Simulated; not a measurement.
Wanted: the native input for a run.

```
Task                : density of states
Functional          : PBEsol
Potentials or basis : all-electron PAW datasets made for the crystal
Cutoff              : 500 eV (chosen from the basis error)
k mesh              : 7 × 7 × 7
Occupations         : fermi-dirac, width 0.05 eV
Spin                : no spin polarisation
```

CuF2:

```
CELL_PARAMETERS angstrom
3.74701 0.00000 0.00000
0.00000 3.74701 0.00000
0.00000 0.00000 3.60731
ATOMIC_POSITIONS crystal
Cu 0.00000 0.00000 0.00000
F 0.00000 0.50000 0.00000
F 0.50000 0.00000 0.00000
```

The cell comes from a database or a generator and needn't be the stable form of this composition.

These files were run (other wordings do the same):

input.yaml

```yaml
crystal:
  lattice:
    - [3.747011, 0.0, 0.0]
    - [0.0, 3.747011, 0.0]
    - [0.0, 0.0, 3.607305]
  atoms:
    - { symbol: Cu, position: [0.0, 0.0, 0.0] }
    - { symbol: F, position: [0.0, 0.5, 0.0] }
    - { symbol: F, position: [0.5, 0.0, 0.0] }
kpoints:
  mp_grid: { grid: [7, 7, 7] }
scf:
  occupations: { method: fermi_dirac, width: 0.05 }
hamiltonian:
  xc: pbesol
  pseudopotentials: { kind: all_electron, datasets: crystal }
output:
  forces: true
  stress: true
  eigenvalues: true
  dos: { projected: false, de: 0.2, e_range: [-20, 10] }
```

Potentials or basis: all-electron PAW datasets made for the crystal.

Command:

```sh
$ dft run input.yaml --threads 2 --pin off --max-ram 8192MiB --backend cpu --events-out ev --progress --plain --runs-dir out
```

Results of the run:

* Pressure: -3.1 GPa
* Band gap on the k mesh: none (metal or under the smearing width)

Caveat: the program warned that the printed levels may be off, so bands, gaps and densities of states are rough; an odd number of electrons without spin polarisation forces a metal; a magnetic or distorted state may lie lower; the run has no spin polarisation; semilocal functionals often make such compounds metallic where correlation or magnetic order opens a gap, which also shifts bond lengths.

It took 6.4 s on 2 threads of Arm Neoverse V2, with other jobs on the host, peak memory 0.58 GiB.
